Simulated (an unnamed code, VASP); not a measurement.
One calculation of HfS2, two programs

```
Hf S
1.0
     3.63966    0.00000    0.00000
    -1.81983    3.15204    0.00000
     0.00000    0.00000    6.05556
Hf S
1 2
Cartesian
  0.0000 0.0000 0.0000
  0.0000 2.1014 1.4294
  1.8198 1.0507 4.6262
```

The cell is a database's computed one.

Alike in both runs: task relaxation of cell and atoms; functional PBE; dispersion D3(BJ); k mesh 8 × 8 × 5; occupations fermi-dirac, width 0.05 eV; no spin polarisation.

|  | VASP | unnamed code |
| --- | --- | --- |
| version | VASP 6.6.1 | unnamed code |
| potentials or method | VASP PAW PBE potentials, release 64 (Hf_pv, S) | unnamed-code PAW |
| plane-wave cutoff (eV) | 600 | 420 |
| valence electrons in the cell | 22 | 38 |

The unnamed code gave:

```
gap on the k mesh at the Fermi level, each at its own relaxed structure (eV) : 0.88
relaxed volume (Å³/atom)                                                     : 21.67
relaxed cell length with the largest relative difference (Å)                 : 3.607
energy change over the relaxation (meV/atom)                                 : -9
```

Task: Estimate VASP's values.

Result: gap on the k mesh at the Fermi level, each at its own relaxed structure (eV): 0.91; relaxed volume (Å³/atom): 21.57; relaxed cell length with the largest relative difference (Å): 3.600; energy change over the relaxation (meV/atom): -10.

The two sets of potentials don't hold the same shells in valence.

Caveats: spin-orbit coupling is left out, which moves the levels of the heavy elements; an odd mesh through Γ misses points on the zone boundary, where band edges often lie (VASP); odd divisions of the mesh miss points on the zone boundary, where band edges often lie, so the gap on the mesh can be too wide (unnamed code); the plane-wave basis is chosen anew once the cell has moved, so the energies of steps on either side of that aren't comparable (unnamed code). Expect the measured gap to be larger: semilocal functionals such as PBE lack the derivative discontinuity.

How long it took:

|  | VASP | unnamed code |
| --- | --- | --- |
| wall time | not given | 15 s |
| run on | 1 core | 2 threads |
| processor | Intel Xeon 6975P-C (Granite Rapids) | Intel Xeon Platinum 8488C (Sapphire Rapids) |
| launch command | `mpirun -np 1 vasp_std > vasp.out` | `dft run input.yaml --threads 2 --pin off --max-ram 5632MiB --backend cpu --events-out ev --progress --plain --runs-dir out` |

Each time is that of a single run on a shared host, so it is rough. The unnamed code's time covers its whole relaxation, of 8 steps. The unnamed code was a development build.
